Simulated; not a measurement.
The system is LuSb.

```
CELL_PARAMETERS angstrom
0.00000 3.03933 3.03933
3.03933 0.00000 3.03933
3.03933 3.03933 0.00000
ATOMIC_POSITIONS crystal
Lu 0.00000 0.00000 0.00000
Sb 0.50000 0.50000 0.50000
```

The cell is a database's computed one.

- Program: an electronic-structure code
- Task: single point
- Functional: PBE
- Potentials or basis: all-electron LAPW, scalar-relativistic
- Cutoff: 221 eV (chosen from the basis error)
- Basis error allowed: 0.001 eV/atom
- k mesh: 8 × 8 × 8
- Occupations: fermi-dirac, width 0.05 eV
- Spin: no spin polarisation

On this cell: pressure 0.5 GPa; largest force zero by symmetry; band gap on the k mesh none (metal or under the smearing width).

The same run follows on a disturbed copy (atoms moved at random, drawn with an rms of 0.05 Å):

```
Lu Sb
1.0
     0.00000    3.03933    3.03933
     3.03933    0.00000    3.03933
     3.03933    3.03933    0.00000
Lu Sb
1 1
Cartesian
  0.0007 0.0199 -0.0132
  3.0679 3.0439 3.0157
```

**Question.** What does the disturbed cell give?

**Answer.** The energy (extrapolated to zero smearing) moves by +1.4 meV/atom; pressure 0.5 GPa; largest force 0.169 eV/Å; band gap on the k mesh none (metal or under the smearing width).

Forces on the atoms (eV/Å):
```
Lu   0.141 -0.077 -0.053
Sb  -0.141  0.077  0.053
```

Of two timed runs behind this (PBE single point; inputs of 2 atoms), the shorter took 19 s of wall time and the longer 4.2 min, on one thread of Arm Neoverse N1. Launch command: `dft run input.yaml --threads 1 --pin off --max-ram 3072MiB --backend cpu --events-out ev --progress --plain --runs-dir out`. The hosts were shared, so the times are rough. The program was a development build.
